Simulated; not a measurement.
**Will it converge? Ni**

The cell (1 atom) is Ni as an experimental structure (space group Fm-3m). Source: COD entry 9012972, which need not be the ambient phase.

```yaml
crystal:
  lattice:
    - [0.00000, 1.76510, 1.76510]
    - [1.76510, 0.00000, 1.76510]
    - [1.76510, 1.76510, 0.00000]
  atoms:
    - { symbol: Ni, position: [0.00000, 0.00000, 0.00000] }
```

Atoms are numbered from 1 in the order listed.

The calculation used a development build ahead of 0.2.0, DFT, r2SCAN, PAW, plane waves, scalar-relativistic.

```yaml
Plane-wave_cutoff: 500 eV
k-point_mesh: 13×13×13 (Γ-centred)
Occupations: Fermi–Dirac smearing, 0.1 eV
Valence_electrons: 18
Spin: collinear, starting moments Ni1 2.00 μB
```

The total moment includes the space between the atomic spheres.

The starting density is a sum of atomic densities. β is the mixing step of the charge; the magnetisation has a step of its own, which the program sets unless it is named.

r2SCAN tends to overstate moments and magnetic energies in itinerant metals. With one magnetic atom in the cell its copies can only be parallel; orders in a larger cell may lie lower. Only one magnetic start was run, with no search, so the state need not be the lowest.

Default run: converged in 15 iterations, spin-polarised, site moments Ni1 0.81 μB, total 0.74 μB per cell, no gap on the k-mesh. The search for lower states is off, and runs that name a mixer don't switch to direct minimisation.

(1) Outcome with Broyden, β 0.4, magnetisation mixing 2.0 (limit 80 iterations)?

(2) What happens with Broyden, β 0.9, history 8, no preconditioner (limit 80 iterations)?

(3) Outcome with 0 bands beyond the filled ones (limit 80 iterations)?

(4) Change to Broyden, β 0.3, history 4, no preconditioner (limit 80 iterations). Does it converge, and to what?

(5) Rank these settings by the iterations they needed, fewest first.
A. Broyden, β 0.4, magnetisation mixing 2.0
B. Broyden, β 0.3, history 4, no preconditioner
C. Broyden, β 0.9, history 8, no preconditioner

Answers

(1) Converged in 16 iterations: the same free energy.

(2) Converged in 14 iterations: the same free energy.

(3) Input refused. inconsistent input (scf.n_extra_bands): n_bands = 9 cannot host the net starting moment |Σ_I m_I| = 2.0000 μB: with N_el = 18 the majority spin channel must hold (N_el + |M|)/2 = 10.0000 electrons at no more than one per band — at least 10 bands (9 bands cap the reachable moment at 2·n_bands − N_el = 0.0000 μB) [...]

(4) Converged in 15 iterations: the same free energy.

(5) C (14), B (15), A (16).

Run times: 4 of the runs behind this needed 2.8 to 3.7 s of wall time each, on 2 threads of Arm Neoverse V2. Launch command: `dft run input.yaml --threads 2 --pin off --max-ram 5120MiB --backend cpu --events-out ev --progress --plain --runs-dir out`. The machines were shared with other jobs, which can slow a run.
